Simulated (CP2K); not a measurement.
# TiRu (Pm-3m) in CP2K: equation of state, part 2 of 2

CP2K 2026.2. The steps go on from the part before.

**7. Single point, PBE, 13.56 Å³/atom (volume scaled by 0.94)**

tiru_eos.inp

```
&GLOBAL
  PROJECT tiru_eos
  RUN_TYPE ENERGY_FORCE
  PRINT_LEVEL LOW
&END GLOBAL
&FORCE_EVAL
  METHOD QS
  STRESS_TENSOR ANALYTICAL
  &DFT
    BASIS_SET_FILE_NAME BASIS_MOLOPT_UZH
    POTENTIAL_FILE_NAME POTENTIAL_UZH
    WFN_RESTART_FILE_NAME previous-RESTART.kp
    &MGRID
      CUTOFF 450
      REL_CUTOFF 60
      NGRIDS 4
    &END MGRID
    &QS
      METHOD GPW
      EPS_DEFAULT 1.0E-10
    &END QS
    &KPOINTS
      SCHEME MONKHORST-PACK 9 9 9
      GAMMA_CENTERED T
      SYMMETRY T
      SYMMETRY_BACKEND SPGLIB
    &END KPOINTS
    &SCF
      SCF_GUESS RESTART
      EPS_SCF 1.0E-6
      MAX_SCF 100
      ADDED_MOS 16
      CHOLESKY OFF
      EPS_EIGVAL 1.0E-7
      &DIAGONALIZATION ON
        ALGORITHM STANDARD
      &END DIAGONALIZATION
      &MIXING ON
        METHOD BROYDEN_MIXING
        ALPHA 0.4
        BETA 1.5
        NBUFFER 8
      &END MIXING
      &SMEAR ON
        METHOD FERMI_DIRAC
        ELECTRONIC_TEMPERATURE [K] 580.226
      &END SMEAR
    &END SCF
    &XC
      &XC_FUNCTIONAL
        &GGA_X_PBE
        &END GGA_X_PBE
        &GGA_C_PBE
        &END GGA_C_PBE
      &END XC_FUNCTIONAL
    &END XC
    &PRINT
      &KPOINTS ON
      &END KPOINTS
      &MULLIKEN ON
      &END MULLIKEN
      &MO ON
        ENERGIES T
        OCCUPATION_NUMBERS T
        &EACH
          QS_SCF 0
        &END EACH
        ADD_LAST NUMERIC
      &END MO
    &END PRINT
  &END DFT
  &SUBSYS
    &CELL
      A 3.0043905954 0.0000000000 0.0000000000
      B 0.0000000000 3.0043905954 0.0000000000
      C 0.0000000000 0.0000000000 3.0043905954
      PERIODIC XYZ
    &END CELL
    &COORD
      SCALED
      Ru  0.0000000000 0.0000000000 0.0000000000
      Ti  0.5000000000 0.5000000000 0.5000000000
    &END COORD
    &KIND Ru
      BASIS_SET TZVP-MOLOPT-PBE-GTH-q16
      POTENTIAL GTH-PBE-q16
    &END KIND
    &KIND Ti
      BASIS_SET TZVP-MOLOPT-PBE-GTH-q12
      POTENTIAL GTH-PBE-q12
    &END KIND
    &PRINT
      &ATOMIC_COORDINATES ON
      &END ATOMIC_COORDINATES
      &CELL ON
      &END CELL
    &END PRINT
  &END SUBSYS
  &PRINT
    &FORCES ON
    &END FORCES
    &STRESS_TENSOR ON
    &END STRESS_TENSOR
  &END PRINT
&END FORCE_EVAL
```

Started as:

```bash
$ OMP_NUM_THREADS=1 cp2k.psmp -i tiru_eos.inp -o tiru_eos.out
```

It converged, with:

* Free energy: -4144.8099 eV
* Pressure: 20.9 GPa
* Band gap on the k mesh: none (metal or under the smearing width)
* Mulliken charges: Ru -0.57; Ti +0.57 e

Caveat: Mulliken charges move with the basis; the basis of atomic orbitals isn't converged, which shifts pressures, moduli and gaps.

**8. Single point, PBE, 15.29 Å³/atom (volume scaled by 1.06)**

Changes to tiru_eos.inp since step 7:

```diff
@@ -73,5 +73,5 @@
     &CELL
-      A 3.0043905954 0.0000000000 0.0000000000
-      B 0.0000000000 3.0043905954 0.0000000000
-      C 0.0000000000 0.0000000000 3.0043905954
+      A 3.1271525264 0.0000000000 0.0000000000
+      B 0.0000000000 3.1271525264 0.0000000000
+      C 0.0000000000 0.0000000000 3.1271525264
       PERIODIC XYZ
```

Potentials or basis: POTENTIAL_UZH Ru GTH-PBE-q16, Ti GTH-PBE-q12; TZVP-MOLOPT-PBE-GTH basis.

Started as:

```bash
$ OMP_NUM_THREADS=1 cp2k.psmp -i tiru_eos.inp -o tiru_eos.out
```

tiru_eos.out:

```text

 CP2K| version string:                                       CP2K version 2026.2
 CP2K| Input file name                                              tiru_eos.inp

 GLOBAL| Force Environment number                                              1
 GLOBAL| Basis set file name                                    BASIS_MOLOPT_UZH
 GLOBAL| Potential file name                                       POTENTIAL_UZH
 GLOBAL| MM Potential file name                                     MM_POTENTIAL
 GLOBAL| Coordinate file name                                      __STD_INPUT__
 GLOBAL| Method name                                                        CP2K
 GLOBAL| Project name                                                   tiru_eos
 GLOBAL| Run type                                                   ENERGY_FORCE
 GLOBAL| FFT library                                                       FFTW3
[... 6 lines left out ...]
 GLOBAL| Total number of message passing processes                             1
 GLOBAL| Number of threads for this process                                    1
 GLOBAL| CPU model name                                                  UNKNOWN

 CELL| Volume [angstrom^3]:                                            30.580684
 CELL| Vector a [angstrom]:       3.127     0.000     0.000   |a| =     3.127153
 CELL| Vector b [angstrom]:       0.000     3.127     0.000   |b| =     3.127153
 CELL| Vector c [angstrom]:       0.000     0.000     3.127   |c| =     3.127153
 CELL| Angle (b,c), alpha [degree]:                                    90.000000
 CELL| Angle (a,c), beta  [degree]:                                    90.000000
 CELL| Angle (a,b), gamma [degree]:                                    90.000000
 CELL| Numerically orthorhombic:                                             YES
 CELL| Periodicity                                                           XYZ

 CELL_REF| Volume [angstrom^3]:                                        30.580684
 CELL_REF| Vector a [angstrom     3.127     0.000     0.000   |a| =     3.127153
 CELL_REF| Vector b [angstrom     0.000     3.127     0.000   |b| =     3.127153
 CELL_REF| Vector c [angstrom     0.000     0.000     3.127   |c| =     3.127153
 CELL_REF| Angle (b,c), alpha [degree]:                                90.000000
 CELL_REF| Angle (a,c), beta  [degree]:                                90.000000
 CELL_REF| Angle (a,b), gamma [degree]:                                90.000000
 CELL_REF| Numerically orthorhombic:                                         YES
 CELL_REF| Periodicity                                                       XYZ

[... 11 lines left out ...]
                             - Atoms:                                          2
                             - Shell sets:                                     2
                             - Shells:                                        22
                             - Primitive Cartesian functions:                 13
                             - Cartesian basis functions:                     82
                             - Spherical basis functions:                     70

  Maximum angular momentum of- Orbital basis functions:                        3
                             - Local part of the GTH pseudopotential:          2
                             - Non-local part of the GTH pseudopotential:      4

 MODULE QUICKSTEP: ATOMIC COORDINATES IN ANGSTROM

   Atom Kind Element         X             Y             Z       Z(eff)     Mass
      1    1 Ru   44      0.000000      0.000000      0.000000  16.0000 101.0700
      2    2 Ti   22      1.563576      1.563576      1.563576  12.0000  47.8670

 SCF PARAMETERS         Density guess:                                   RESTART
                        --------------------------------------------------------
                        max_scf:                                             100
[... 7 lines left out ...]
                        --------------------------------------------------------
                        level_shift [a.u.]:                             0.000000
                        added MOs                                        16    0
[... 26 lines left out ...]
 BRILLOUIN|     3           0.03292       -0.44444       -0.44444       -0.22222
 BRILLOUIN|     4           0.03292       -0.44444       -0.44444       -0.11111
 BRILLOUIN|     5           0.01646       -0.44444       -0.44444        0.00000
 BRILLOUIN|     6           0.03292       -0.44444       -0.33333       -0.33333
[... 27 lines left out ...]
 BRILLOUIN|    34           0.00823       -0.11111        0.00000        0.00000
 BRILLOUIN|    35           0.00137        0.00000        0.00000        0.00000
 *******************************************************************************

 Extrapolation method: initial_guess

 Number of electrons:                                                         28
 Number of occupied orbitals:                                                 14
 Number of molecular orbitals:                                                30

 Number of orbital functions:                                                 70
 Number of independent orbital functions:                                     70

 SCF WAVEFUNCTION OPTIMIZATION

  Step     Update method       Convergence         Total energy    Change
  ------------------------------------------------------------------------------
     1 NoMix/Diag. 0.40E+00     0.08471349      -152.3445046872 -1.52E+02
     2 Broy./Diag. 0.40E+00     0.03496276      -152.5923010280 -2.48E-01
     3 Broy./Diag. 0.40E+00     0.01109257      -152.5035717793  8.87E-02
     4 Broy./Diag. 0.40E+00     0.00840784      -152.3896697026  1.14E-01
     5 Broy./Diag. 0.40E+00     0.00310610      -152.3230723234  6.66E-02
     6 Broy./Diag. 0.40E+00     0.00144883      -152.3228346116  2.38E-04
     7 Broy./Diag. 0.40E+00     0.00014153      -152.3228626443 -2.80E-05
     8 Broy./Diag. 0.40E+00     0.00003713      -152.3230229976 -1.60E-04
     9 Broy./Diag. 0.40E+00     0.00000531      -152.3230177331  5.26E-06
    10 Broy./Diag. 0.40E+00     0.00000127      -152.3230127069  5.03E-06
    11 Broy./Diag. 0.40E+00     0.00000051      -152.3230103809  2.33E-06

  *** SCF run converged in    11 steps ***

  Electronic density on regular grids:        -28.0000000041       -0.0000000041
  Core density on regular grids:               27.9999999989       -0.0000000011
  Total charge density on r-space grids:       -0.0000000053
  Total charge density g-space grids:          -0.0000000053

  Overlap energy of the core charge distribution:               0.00000000000000
  Self energy of the core charge distribution:               -278.14759312299191
  Core Hamiltonian energy:                                     67.12801722970993
  Hartree energy:                                              76.08096940733483
  Exchange-correlation energy:                                -17.38430070760548
  Electronic entropic energy:                                  -0.00010318742928
  Fermi energy:                                                 0.53156441557303

  Total energy:                                              -152.32301038094673
  Total energy (extrapolated to T->0):                       -152.32295878723210

 MO| EIGENVALUES AND OCCUPATION NUMBERS FOR K POINT 1
 MO|
 MO|  Index      Eigenvalue [a.u.]        Eigenvalue [eV]             Occupation
 MO|      1              -2.132798             -58.036386               2.000000
 MO|      2              -1.569825             -42.717118               2.000000
 MO|      3              -1.035199             -28.169197               2.000000
 MO|      4              -1.035160             -28.168130               2.000000
 MO|      5              -1.035160             -28.168130               2.000000
 MO|      6              -0.700736             -19.067990               2.000000
[... 490 lines left out ...]
 MO|     29               1.489028              40.518510               0.000000
 MO|     30               1.548081              42.125427               0.000000
 MO| Sum:                                                              29.949781
 MO| E(Fermi):            0.531564 a.u.         14.464603 eV

 [... the levels of further k-points ...]

 !-----------------------------------------------------------------------------!
                     Mulliken Population Analysis

 #  Atom  Element  Kind  Atomic population                           Net charge
       1     Ru       1         16.520317                             -0.520317
       2     Ti       2         11.479683                              0.520317
 # Total charge                             28.000000                  0.000000

 !-----------------------------------------------------------------------------!

 ENERGY| Total FORCE_EVAL ( QS ) energy [hartree]           -152.323010188374042

 FORCES| Atomic forces [hartree/bohr]
 FORCES|   Atom     x               y               z               |f|
 FORCES|      1  3.20210917E-10  3.20244006E-10  3.20097750E-10   5.54575355E-10
 FORCES|      2 -2.15196431E-10 -2.15219774E-10 -2.15139031E-10   3.72711494E-10
 FORCES| Sum     1.05014486E-10  1.05024232E-10  1.04958719E-10
 FORCES| Total atomic force                                       1.81863862E-10

 STRESS| Analytical stress tensor [bar]
 STRESS|                        x                   y                   z
 STRESS|      x       -7.68566939500E+04   2.84655533694E-04   2.84647852369E-04
 STRESS|      y        2.84655533694E-04  -7.68566939508E+04   2.84690196391E-04
 STRESS|      z        2.84647852369E-04   2.84690196391E-04  -7.68566939507E+04
 STRESS| 1/3 Trace                                            -7.68566939505E+04
 STRESS| Determinant                                          -4.53988756315E+14

 STRESS| Eigenvectors and eigenvalues of the analytical stress tensor [bar]
 STRESS|                        1                   2                   3
 STRESS| Eigenvalues  -7.68566942354E+04  -7.68566942349E+04  -7.68566933812E+04
 STRESS|      x           0.080608973634     -0.812196690590      0.577787789041
 STRESS|      y          -0.744143001318      0.336621645858      0.577006985339
 STRESS|      z           0.663139040443      0.476468680329      0.577255757620
```

Results:

```yaml
Free_energy: -4144.9199 eV
Pressure: -7.7 GPa
Band_gap_on_the_k_mesh: none (metal or under the smearing width)
Mulliken_charges: Ru -0.52; Ti +0.52 e
```

Caveat: Mulliken charges move with the basis; the basis of atomic orbitals isn't converged, which shifts pressures, moduli and gaps.

**9. Equation of state, PBE**

Potentials or basis: POTENTIAL_UZH Ru GTH-PBE-q16, Ti GTH-PBE-q12; TZVP-MOLOPT-PBE-GTH basis.

No new run: the results of the series are fitted here.

Results:

```
Equilibrium volume                      : 14.71 Å³/atom
Bulk modulus                            : 215 GPa
Pressure derivative of the bulk modulus : 4.3
```

Energy against volume, from the lowest point:
```csv
volume (Å³/atom),energy (meV/atom)
13.559,69.51
13.848,37.52
14.136,15.95
14.425,3.75
14.713,0.00
15.002,3.84
15.290,14.50
```

Caveat: the basis of atomic orbitals isn't converged, which shifts pressures, moduli and gaps. PBE usually gives volumes a little too large and moduli too small.
